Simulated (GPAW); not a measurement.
# Li (Im-3m) in GPAW: a series of runs, part 2 of 2

GPAW 26.7.0. Earlier steps stand in the parts before.

## 4. Equation of state, PBE

The input, run.py:

```python
from ase.eos import EquationOfState
from ase.io import Trajectory, read
from ase.units import GPa
from gpaw import GPAW, PW, setup_paths

setup_paths.insert(0, '.')

atoms = read('Li.xyz')

traj = Trajectory('eos.traj', 'w')
volumes, energies = [], []
for x in [0.94, 0.96, 0.98, 1.0, 1.02, 1.04, 1.06]:
    a = atoms.copy()
    a.set_cell(atoms.cell * x**(1 / 3), scale_atoms=True)
    calc = GPAW(mode=PW(800),
                xc='PBE',
                kpts={'size': (11, 11, 11), 'gamma': True},
                occupations={'name': 'fermi-dirac', 'width': 0.05},
                nbands=6,
                convergence={'density': 1e-05, 'energy': 1e-05},
                maxiter=150,
                txt=f'eos-{x:.2f}.txt')
    a.calc = calc
    energies.append(a.get_potential_energy(force_consistent=True))
    volumes.append(a.get_volume())
    p = -a.get_stress()[:3].mean() / GPa
    calc.write(f'eos-{x:.2f}.gpw')
    traj.write(a)
    print(f'{x:.2f} {volumes[-1]:10.4f} A^3 {energies[-1]:14.6f} eV {p:9.3f} GPa', flush=True)

v0, e0, B = EquationOfState(volumes, energies, eos='birchmurnaghan').fit()
print(f'V0 = {v0:.4f} A^3, E0 = {e0:.6f} eV, B0 = {B / GPa:.2f} GPa')
```

The input, Li.xyz:

```xyz
1
Lattice="-1.7546500000 1.7546500000 1.7546500000 1.7546500000 -1.7546500000 1.7546500000 1.7546500000 1.7546500000 -1.7546500000" Properties=species:S:1:pos:R:3 pbc="T T T"
Li     0.0000000000      0.0000000000      0.0000000000
```

Potentials or basis: PAW data sets generated in the run's folder for this functional, pw.

Launch:

```bash
$ gpaw-setup -f PBE Li
$ OMP_NUM_THREADS=1 python run.py
```

The program printed:

```text
__  _  _
 | _ |_)|_||  |
 |__||  | ||/\| - 26.7.0

Input parameters:
  mode=PW(ecut=800.0),
  convergence={'density': 1e-05, 'energy': 1e-05},
  kpts=MonkhorstPack(size=(11, 11, 11), gamma=True),
  maxiter=150,
  nbands=6,
  occupations=Occupations(name='fermi-dirac', width=0.05),
  xc=XC(name='PBE')

Diagonalizing LCAO Hamiltonian
Converting LCAO to pw mode

       Li

Atoms  # Å, Bohr magnetons
|   | symbol |        x |        y |        z |    initial magnetic moments |
|---|--------|----------|----------|----------|-----------------------------|
| 0 |     Li | 0.000000 | 0.000000 | 0.000000 | ( 0.0000,  0.0000,  0.0000) |

Unit cell  # Å
| periodic |         x |         y |         z |  lengths |     angles |
|----------|-----------|-----------|-----------|----------|------------|
|      yes | -1.718831 |  1.718831 |  1.718831 | 2.977102 | 109.471221 |
|      yes |  1.718831 | -1.718831 |  1.718831 | 2.977102 | 109.471221 |
|      yes |  1.718831 |  1.718831 | -1.718831 | 2.977102 | 109.471221 |

Number of symmetries: 48
Symmetry operations  # r_c * U_cc + t_c -> r_c
|    | kind |            matrix            |
|----|------|------------------------------|
|  0 |  σ   |  1, 1, 1,  0, 0,-1,  0,-1, 0 |
|  1 |  C4  |  1, 1, 1,  0, 0,-1, -1, 0, 0 |
|  2 |  C2  |  1, 1, 1,  0,-1, 0,  0, 0,-1 |
|  3 |  S6  |  1, 1, 1,  0,-1, 0, -1, 0, 0 |
|  4 |  S6  |  1, 1, 1, -1, 0, 0,  0, 0,-1 |
|  5 |  C4  |  1, 1, 1, -1, 0, 0,  0,-1, 0 |
|  6 |  E   |  1, 0, 0,  0, 1, 0,  0, 0, 1 |
|  7 |  σ   |  1, 0, 0,  0, 1, 0, -1,-1,-1 |
|  8 |  σ   |  1, 0, 0,  0, 0, 1,  0, 1, 0 |
|  9 |  C3  |  1, 0, 0,  0, 0, 1, -1,-1,-1 |
| 10 |  C3  |  1, 0, 0, -1,-1,-1,  0, 1, 0 |
| 11 |  σ   |  1, 0, 0, -1,-1,-1,  0, 0, 1 |
| 12 |  σ   |  0, 1, 0,  1, 0, 0,  0, 0, 1 |
| 13 |  C2  |  0, 1, 0,  1, 0, 0, -1,-1,-1 |
[... 126 lines left out ...]
  Fermi-Dirac:
    width: 0.0500  # eV

poisson solver:
  ecut: 6400.0  # eV

xc functional:
  name: PBE with 2 nearest neighbor stencil

convergence criteria:
- Maximum integral of absolute [dens]ity change: 1e-05 electrons / valence electron
- Maximum [total energy] change in last 3 cyles: 1e-05 eV / valence electron
- Maximum integral of absolute [eigenst]ate change: 4e-08 eV^2 / valence electron
maximum number of iterations: 150

SCF iterations
|iter     | |      energy | eigst |  dens |
|---------|-|-------------|-------|-------|
|iter:   1| |   -1.922084 | -0.11 |       |
|iter:   2| |   -1.919303 | -2.84 | -1.27 |
|iter:   3| |   -1.904176 | -3.35 | -1.29 |
|iter:   4| |   -1.903763 | -3.26 | -1.75 |
|iter:   5| |   -1.903778 | -4.91 | -2.51 |
|iter:   6| |   -1.903778 | -7.42c| -3.10 |
|iter:   7| |   -1.903778c| -8.86c| -4.59 |
|iter:   8| |   -1.903778c| -9.41c| -5.52c|

Converged in 8 steps
Energy contributions relative to reference atoms: (reference = -202.787844)

Energy contributions:
  Kinetic:           1.865909
  Coulomb:          -1.611702
  Zero:              0.000588
  External:          0.000000
  Xc:               -2.156714
  Entropy:          -0.003719
  Spinorbit:         0.000000
  ----------------------------
  Free energy:      -1.905637
  Extrapolated:     -1.903778

dipole moment: (-0.989480, -0.989480, -0.989480)  # |e|*Ang

Fermi level: 0.357
Eigenvalues  # (at kpt = [0.000, 0.000, 0.000])
| band index |      eig [eV] | occ [0-2] |
|------------|---------------|-----------|
|          0 |        -3.232 |     2.000 |
|          1 |        14.933 |     0.000 |
|          2 |        14.933 |     0.000 |
|          3 |        14.933 |     0.000 |
|          4 |        19.704 |     0.000 |
|          5 |        19.707 |     0.000 |

No gap
No difference between direct/indirect transitions

Stress tensor  # eV/Ang^3
|        x |        y |        z |
|----------|----------|----------|
| 0.000084 | 0.000000 | 0.000000 |
| 0.000000 | 0.000084 | 0.000000 |
| 0.000000 | 0.000000 | 0.000084 |

# Writing to eos-0.94.gpw (mode='')
```

stdout:

```text
0.94    20.3123 A^3      -1.905637 eV    -0.013 GPa
0.96    20.7445 A^3      -1.905215 eV    -0.297 GPa
0.98    21.1767 A^3      -1.904062 eV    -0.555 GPa
1.00    21.6088 A^3      -1.902243 eV    -0.791 GPa
1.02    22.0410 A^3      -1.899815 eV    -1.007 GPa
1.04    22.4732 A^3      -1.896833 eV    -1.204 GPa
1.06    22.9054 A^3      -1.893342 eV    -1.383 GPa
<dir> UserWarning: The minimum volume of your fit is not in your volumes.  You may not have a minimum in your dataset!
  warnings.warn(
V0 = 20.2932 A^3, E0 = -1.905638 eV, B0 = 13.96 GPa
```

It took 37 s on 1 thread of Arm Neoverse V1, shared host; peak memory 0.2 GiB.

Results:

| Quantity | Value |
| --- | --- |
| Equilibrium volume | 20.29 Å³/atom (rough: see the caveat) |
| Bulk modulus | 14.0 GPa (rough) |

Energy against volume, from the lowest point:
```
volume (Å³/atom)  energy (meV/atom)
          20.312               0.00
          20.744               0.42
          21.177               1.58
          21.609               3.39
          22.041               5.82
          22.473               8.80
          22.905              12.30
```

Caveat: the minimum lies near or beyond the end of the volumes run.
